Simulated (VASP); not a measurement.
# YN, band structure: which settings are enough?

YN, Fm-3m (no. 225), 2 atoms in the cell. TPSS; PAW potentials Y_sv, N (PBE set). VASP 6.6.1.

Wanted: band energies at the path's corners within 0.1 eV; gap on the path within 0.05 eV.

What the run is for: bands; Route: KPOINTS_OPT.

Band energies at the path's corners: the two highest filled and two next bands alone, counted from the valence top.

POSCAR:
```
YN
1.0
    0.0000000000      2.4385000000      2.4385000000
    2.4385000000      0.0000000000      2.4385000000
    2.4385000000      2.4385000000      0.0000000000
Y N
1 1
Direct
    0.0000000000      0.0000000000      0.0000000000
    0.5000000000      0.5000000000      0.5000000000
```

The series start from Plane-wave cutoff (eV): 460; k-point mesh: 6 × 6 × 6; k points a path segment: 12; Aspherical gradient terms in the spheres (LASPH): yes; Highest l that the mixer handles (LMAXMIX): 4; Electronic threshold (eV): 1e-6. Each series keeps the choices made before it, and each single choice may use up half of a tolerance.

## Plane-wave cutoff (eV)

| Plane-wave cutoff (eV) | Band energies at the path's corners, largest deviation (eV) | Gap on the path (eV) |
|---|---|---|
| 320 | 0.07 | 0.098 |
| 400 | 0.01 | 0.161 |
| 460 | 0.00 | 0.153 |
| 520 | 0.00 | 0.153 |
| 640 (reference) | 0.00 | 0.153 |

## k-point mesh

| k-point mesh | Band energies at the path's corners, largest deviation (eV) | Gap on the path (eV) |
|---|---|---|
| 3 × 3 × 3 | 0.20 | -0.011 |
| 4 × 4 × 4 | 0.07 | 0.106 |
| 5 × 5 × 5 | 0.03 | 0.143 |
| 6 × 6 × 6 | 0.02 | 0.161 |
| 8 × 8 × 8 | 0.01 | 0.173 |
| 10 × 10 × 10 | 0.00 | 0.177 |
| 12 × 12 × 12 (reference) | 0.00 | 0.178 |

## k points a path segment

| k points a path segment | Band energies at the path's corners, largest deviation (eV) | Gap on the path (eV) |
|---|---|---|
| 5 | 0.00 | 0.161 |
| 8 | 0.00 | 0.161 |
| 12 | 0.00 | 0.161 |
| 20 | 0.00 | 0.161 |
| 32 (reference) | 0.00 | 0.161 |

## Aspherical gradient terms in the spheres (LASPH)

| Aspherical gradient terms in the spheres (LASPH) | Band energies at the path's corners, largest deviation (eV) | Gap on the path (eV) | Time (s) |
|---|---|---|---|
| yes | 0.00 | 0.161 | 83 |
| no | 0.00 | 0.159 | 46 |

## Highest l that the mixer handles (LMAXMIX)

| Highest l that the mixer handles (LMAXMIX) | Band energies at the path's corners, largest deviation (eV) | Gap on the path (eV) | Time (s) |
|---|---|---|---|
| 4 | 0.00 | 0.159 | 46 |
| 2 | 0.00 | 0.159 | 47 |
| 6 | 0.00 | 0.159 | 47 |

## Electronic threshold (eV)

| Electronic threshold (eV) | Band energies at the path's corners, largest deviation (eV) | Gap on the path (eV) | Time (s) |
|---|---|---|---|
| 0.001 | 0.00 | 0.162 | 50 |
| 0.0001 | 0.00 | 0.157 | 49 |
| 1e-5 | 0.00 | 0.159 | 52 |
| 1e-6 | 0.00 | 0.159 | 46 |
| 1e-7 (reference) | 0.00 | 0.159 | 65 |

## Question

The rows run from the loosest to the tightest (no order: aspherical gradient terms in the spheres, highest l that the mixer handles). For each series: choose the loosest value from which every tighter one stays within half of the tolerance; where there is no order, keep the first row unless others stay within half of the tolerance and take at least 30 % less time, and then take the fastest.

## Answer

- Plane-wave cutoff (eV): 400
- k-point mesh: 6 × 6 × 6
- k points a path segment: 5
- Aspherical gradient terms in the spheres (LASPH): no
- Highest l that the mixer handles (LMAXMIX): 4
- Electronic threshold (eV): 0.001

## All choices together

| Input | Band energies at the path's corners, largest deviation (eV) | Gap on the path (eV) |
|---|---|---|
| the program's defaults (naive) | 0.04 | 0.140 |
| chosen settings | 0.02 | 0.162 |
| reference settings throughout | 0.00 | 0.171 |

The tolerance is met.

## The input

INCAR:
```
METAGGA = TPSS ; ISMEAR = 0
SIGMA = 0.03 ; LWAVE = F
LCHARG = F ; NBANDS = 20
PREC = Accurate ; LASPH = F
LREAL = F ; ALGO = Normal
EDIFF = 0.001 ; NELM = 120
GGA_COMPAT = F ; ENCUT = 400
EFERMI = MIDGAP ; LMAXMIX = 4
LMIXTAU = T
```

KPOINTS:
```
Automatic mesh
0
Gamma
  6 6 6
  0 0 0
```

KPOINTS_OPT:
```
path GXWKGLUWLK,UX
5
line-mode
reciprocal
 0.0000000000  0.0000000000  0.0000000000  G
 0.5000000000  0.0000000000  0.5000000000  X

 0.5000000000  0.0000000000  0.5000000000  X
 0.5000000000  0.2500000000  0.7500000000  W

 0.5000000000  0.2500000000  0.7500000000  W
 0.3750000000  0.3750000000  0.7500000000  K

 0.3750000000  0.3750000000  0.7500000000  K
 0.0000000000  0.0000000000  0.0000000000  G

 0.0000000000  0.0000000000  0.0000000000  G
 0.5000000000  0.5000000000  0.5000000000  L

 0.5000000000  0.5000000000  0.5000000000  L
 0.6250000000  0.2500000000  0.6250000000  U

 0.6250000000  0.2500000000  0.6250000000  U
 0.5000000000  0.2500000000  0.7500000000  W

 0.5000000000  0.2500000000  0.7500000000  W
 0.5000000000  0.5000000000  0.5000000000  L

 0.5000000000  0.5000000000  0.5000000000  L
 0.3750000000  0.3750000000  0.7500000000  K

 0.6250000000  0.2500000000  0.6250000000  U
 0.5000000000  0.0000000000  0.5000000000  X
```

Commands:
```
cat potpaw_PBE.64/Y_sv/POTCAR potpaw_PBE.64/N/POTCAR > POTCAR
mpirun -np 1 vasp_std > vasp.out
```

The naive input happens to agree within the tolerance here, in 64 s.

Limits: 5 points a segment give these numbers, but are too few to draw the bands.

The chosen input took VASP 6.6.1 50 s on 1 core (Intel Xeon Platinum 8259CL @ 2.50GHz (Skylake/Cascade Lake)), a shared host.
